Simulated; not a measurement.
# TlI under changes of volume

One of the cells (38.674 Å³/atom); the others are scaled copies at fixed shape and fractional positions:

```
Tl I
1.0
     2.28500   -6.46000    0.00000
     2.28500    6.46000    0.00000
     0.00000    0.00000    5.24000
Tl I
2 2
Direct
  0.39200 0.60800 0.75000
  0.60800 0.39200 0.25000
  0.13300 0.86700 0.75000
  0.86700 0.13300 0.25000
```

* Program: an electronic-structure code
* Functional: PBE
* Potentials or basis: built-in PAW
* Cutoff: 420 eV (not typed: the program's choice for these potentials)
* k mesh: 6 × 6 × 5
* Occupations: fermi-dirac, width 0.05 eV
* Spin: no spin polarisation

```tsv
volume (Å³/atom)	energy over the lowest point (meV/atom)	pressure (GPa)	gap on the mesh (eV)	largest force (eV/Å)
36.354	38.61	2.8	1.87	0.070
37.127	26.58	2.2	1.91	0.042
37.901	17.13	1.7	1.96	0.024
38.674	9.98	1.3	2.00	0.024
39.448	?	?	?	?
40.221	1.62	0.5	2.08	0.054
40.995	0.00	0.2	2.12	0.075
```

Task: What does the run at 39.448 Å³/atom give?

Result: Energy over the lowest point 4.88 meV/atom; pressure 0.9 GPa; gap on the mesh 2.04 eV; largest force 0.033 eV/Å.

Worked out: A Birch-Murnaghan fit of order 3 (a polynomial in V^(-2/3)) to the other rows has its minimum at 41.47 Å³/atom, just outside them, with B0 = V·E''(V) = 15.2 GPa and B' = 5.0 at fixed shape and positions, which overstates the stiffness. It gives 4.88 meV/atom at 39.448 Å³/atom, against the run's 4.88, and -dE/dV = 0.9 GPa, against 0.9. A straight line through the other rows of the gap, of slope 2.09 eV per unit of ln V (its deformation potential), gives 2.04 eV, against the run's 2.04.

Energies are extrapolated to zero smearing.

Caveats: odd divisions of the mesh miss points on the zone boundary, where band edges often lie, so the gap on the mesh can be too wide; spin-orbit coupling is left out, which as a rule narrows the gap of such compounds by several tenths of an eV.

A mesh can miss the band edges.

Time and hardware: 7 timed runs behind this (PBE single point; inputs of 4 atoms) took 4.2 to 6.1 s of wall time each (median 4.5 s), on 2 threads of Arm Neoverse V2. Launch command: `dft run input.yaml --threads 2 --pin off --max-ram 5120MiB --backend cpu --events-out ev --progress --plain --runs-dir out`. The hosts were shared with other jobs. The program was a development build.
